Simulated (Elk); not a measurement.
**Sb2Au with the speed of light scaled**

```xyz
3
Lattice="0.0000 3.3280 3.3280 3.3280 0.0000 3.3280 3.3280 3.3280 0.0000" Properties=species:S:1:pos:R:3 pbc="T T T"
Sb    1.6640    1.6640    1.6640
Sb    4.9920    4.9920    4.9920
Au    0.0000    0.0000    0.0000
```

The cell is entry 9009002 of the Crystallography Open Database, unrelaxed.

All numbers are LDA results (with spin–orbit coupling) from Elk 11.2.3 (with local patches), with a Γ-centred 8×8×8 k mesh, Fermi–Dirac smearing of 0.054 eV, R·Kmax = 7.5, lmax = 8, sphere radii Sb 2.49, Au 2.68 bohr, no spin polarisation. Methods: all-electron APW+lo with Dirac cores.

Elk adds spin–orbit coupling in a second variation, which leaves splittings of heavy p states low (gaps of thallium halides came out 0.2 eV above those of Dirac's equation). Elk's basis wasn't converged run by run.

The speed of light is multiplied by the factor in the first column at a fixed cell: 100 is the non-relativistic limit, and factors under 1 make relativity stronger than in nature. Core levels are depths below the Fermi level (valence top where gapped).

```
c/c0  Au 5s (eV)  Au 4p splitting (eV)  sphere electrons − Z, Au
   1       107.1                 97.31                    -0.918
 1.3        95.7                 51.29                    -0.956
 1.5        92.1                 37.06                         ?
 100        82.7                  0.01                    -0.985
```

(1) Fill in "sphere electrons − Z, Au" for the row "1.5".

(2) One more run gave Au 5s (eV) = 100.0, Au 4p splitting (eV) = 68.57, sphere electrons − Z, Au = -0.943. By which factor was the speed of light scaled?

(3) How does the Au 4p splitting scale with c?

## Answers

(1) -0.966.

(2) 1.15. The s level of the table deepens steadily as c falls, which places it among the rows.

(3) From c/c0 = 1 to 1.5 it falls from 97.31 to 37.06 eV, a power of c^-2.38. First-order theory gives c^−2; the excess comes from higher orders in (Z/c)², which pull the p1/2 state in.

Timing: 5 timed runs behind this (inputs of 3 atoms) took 4.8 to 6.1 min of wall time each (median 5.1 min), on one thread of Intel Xeon 6975P-C (Granite Rapids). Launch command: `OMP_NUM_THREADS=1 elk`. The hosts were shared with other jobs, which can slow a run.
